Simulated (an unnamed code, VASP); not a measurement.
# One calculation of MgTe, two programs

Contents of INCAR:

```
PREC = Accurate
ENCUT = 520
EDIFF = 1E-6
ISMEAR = -1
SIGMA = 0.05
LREAL = F
LASPH = T
NELM = 60
ALGO = Normal
ISIF = 2
LWAVE = F
LCHARG = F
MAGMOM = 0 0 0 0 0 0 0 0 0 0 0 0
LORBIT = 11
LSORBIT = T
GGA_COMPAT = F
GGA = PS
```

Contents of KPOINTS:

```
regular mesh
0
Gamma
  5 5 3
```

POSCAR

```
MgTe
1.0
    4.5200000000      0.0000000000      0.0000000000
   -2.2600000000      3.9144348251      0.0000000000
    0.0000000000      0.0000000000      7.3300000000
Te Mg
2 2
Direct
    0.6666666667      0.3333333333      0.8850000000
    0.3333333333      0.6666666667      0.3850000000
    0.6666666667      0.3333333333      0.5000000000
    0.3333333333      0.6666666667      0.0000000000
```

File KPOINTS_OPT:

```
path GMKGALHA,LM,KH
20
line-mode
reciprocal
 0.0000000000  0.0000000000  0.0000000000  G
 0.5000000000  0.0000000000  0.0000000000  M

 0.5000000000  0.0000000000  0.0000000000  M
 0.3333333333  0.3333333333  0.0000000000  K

 0.3333333333  0.3333333333  0.0000000000  K
 0.0000000000  0.0000000000  0.0000000000  G

 0.0000000000  0.0000000000  0.0000000000  G
 0.0000000000  0.0000000000  0.5000000000  A

 0.0000000000  0.0000000000  0.5000000000  A
 0.5000000000  0.0000000000  0.5000000000  L

 0.5000000000  0.0000000000  0.5000000000  L
 0.3333333333  0.3333333333  0.5000000000  H

 0.3333333333  0.3333333333  0.5000000000  H
 0.0000000000  0.0000000000  0.5000000000  A

 0.5000000000  0.0000000000  0.5000000000  L
 0.5000000000  0.0000000000  0.0000000000  M

 0.3333333333  0.3333333333  0.0000000000  K
 0.3333333333  0.3333333333  0.5000000000  H
```

The input input.yaml:

```yaml
crystal:
  lattice:
    - [4.52, 0.0, 0.0]
    - [-2.26, 3.9144348251, 0.0]
    - [0.0, 0.0, 7.33]
  atoms:
    - { symbol: Te, position: [0.6666666667, 0.3333333333, 0.885] }
    - { symbol: Te, position: [0.3333333333, 0.6666666667, 0.385] }
    - { symbol: Mg, position: [0.6666666667, 0.3333333333, 0.5] }
    - { symbol: Mg, position: [0.3333333333, 0.6666666667, 0.0] }
hamiltonian:
  xc: pbesol
  pseudopotentials: { kind: paw_fr }
magnetization:
  noncollinear: true
  spin_orbit: true
kpoints:
  mp_grid: { grid: [5, 5, 3] }
  band_path:
    path:
      - [[0.0, 0.0, 0.0], [0.5, 0.0, 0.0], [0.3333333333, 0.3333333333, 0.0], [0.0, 0.0, 0.0], [0.0, 0.0, 0.5], [0.5, 0.0, 0.5], [0.3333333333, 0.3333333333, 0.5], [0.0, 0.0, 0.5]]
      - [[0.5, 0.0, 0.5], [0.5, 0.0, 0.0]]
      - [[0.3333333333, 0.3333333333, 0.0], [0.3333333333, 0.3333333333, 0.5]]
    npoints: 14
scf:
  occupations: { method: fermi_dirac, width: 0.05 }
  n_extra_bands: 10
output:
  forces: true
  stress: true
  eigenvalues: true
  fatbands: true
```

Alike in both runs: task band structure; functional PBEsol; k mesh 5 × 5 × 3; occupations fermi-dirac, width 0.05 eV; spin-orbit coupling, no magnetisation.

```csv
,VASP,unnamed code
version,VASP 6.6.1,unnamed code
potentials or method,"VASP PAW PBE potentials, release 64 (Te, Mg)",unnamed-code PAW
plane-wave cutoff (eV),520,420
valence electrons in the cell,16,52
```

The unnamed code gave:

```
gap on the k mesh at the Fermi level (eV)       : 2.21
least direct gap on the mesh (eV)               : 2.21
gap along the band path (eV)                    : 2.21
pressure (GPa)                                  : 1.2
largest component of the traceless stress (GPa) : 0.94
rms of the force components (eV/Å)              : 0.129
```

Which values does VASP return?

gap on the k mesh at the Fermi level (eV): 2.21; least direct gap on the mesh (eV): 2.21; gap along the band path (eV): 2.21; pressure (GPa): 1.3; largest component of the traceless stress (GPa): 0.95; rms of the force components (eV/Å): 0.131.

Atom by atom the forces differ by 0.001 eV/Å (rms over components). The two sets of potentials don't hold the same shells in valence.

Caveats: the PAW data sets were made with another functional, which shifts forces and pressure a little (VASP); the PAW data sets come from PBE, with cores solved anew for the run's functional, which leaves a small shift of forces and pressure (unnamed code).

How long it took:

|  | VASP | unnamed code |
| --- | --- | --- |
| wall time | not given | 165 s |
| run on | 1 core | 1 thread |
| processor | Intel Xeon Platinum 8488C (Sapphire Rapids) | Intel Xeon at 2.3 GHz |
| launch command | `mpirun -np 1 vasp_ncl > vasp.out` | `dft run input.yaml --threads 1 --pin off --max-ram 3584MiB --backend cpu --events-out ev --progress --plain --runs-dir out` |

Each time is that of a single run on a shared host, so it is rough. A run may also have computed things that aren't shown. The unnamed code was a development build.
